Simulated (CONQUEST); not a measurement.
Runs of CONQUEST 1.3 on HgTe. The structure is cubic, space group Fm-3m (No. 225). Conventional cell: a = 6.360 Å, b = 6.360 Å, c = 6.360 Å, α = 90.00°, β = 90.00°, γ = 90.00°. Around Hg (site symmetry m-3m) lie 6 Te at 3.18 Å. Te (site symmetry m-3m) has 6 Hg at 3.18 Å as nearest neighbours. Measurements of this composition are mostly on another form, of space group No. 216.

```tsv
task	level	potentials or basis	spin	fixed moment (μB)	cell	k mesh	smearing	gap on the mesh (eV)	pressure (GPa)
density of states	WC	PseudoDojo NC PBEsol, DZP, grid cutoff 120 Ha	off	-	atoms moved at random, drawn with an rms of 0.15 Å	4 × 4 × 3	fermi-dirac 0.1 eV	none	-
single point	RPBE	PseudoDojo NC PBE, DZP, grid cutoff 120 Ha	collinear, ferromagnetic start	0	volume scaled by 0.96	5 × 5 × 3	methfessel-paxton of order 1 0.2 eV	-	(a)
single point	PBE	PseudoDojo NC PBE, DZP, grid cutoff 120 Ha	off	-	atoms moved at random, drawn with an rms of 0.05 Å	6 × 6 × 4	fermi-dirac 0.05 eV	none	-2.8
single point	PBE	PseudoDojo NC PBE, DZP, grid cutoff 120 Ha	off	-	as given	6 × 6 × 4	fermi-dirac 0.05 eV	none	-3.0
```

Task: Fill in the values left out.

Result: (a) 0.2.

Caveats: the basis of atomic orbitals isn't converged, which shifts pressures, moduli and gaps; the potentials were made for another functional, which shifts forces and pressure (some runs); the box holds several primitive cells, so bands are folded and the points are those of the box's own zone (some runs); the total moment is fixed, so each spin has its own Fermi level (some runs).

A k mesh can miss the band edges, and the runs leave out spin-orbit coupling on Hg, Te.

A gap of «none» marks a metal or a gap under the smearing width.

Run times: 4 timed runs behind this needed 14 to 45 s of wall time each, on one thread of Intel Xeon 6975P-C (Granite Rapids) or Intel Xeon Platinum 8375C (Ice Lake). Of these: RPBE single point, 39 s; PBE single point (2 runs), 43 to 45 s each. Launch command of the longest: `Conquest`. The times give a sense of scale, and aren't a controlled comparison. The hosts were shared, so the times are rough.
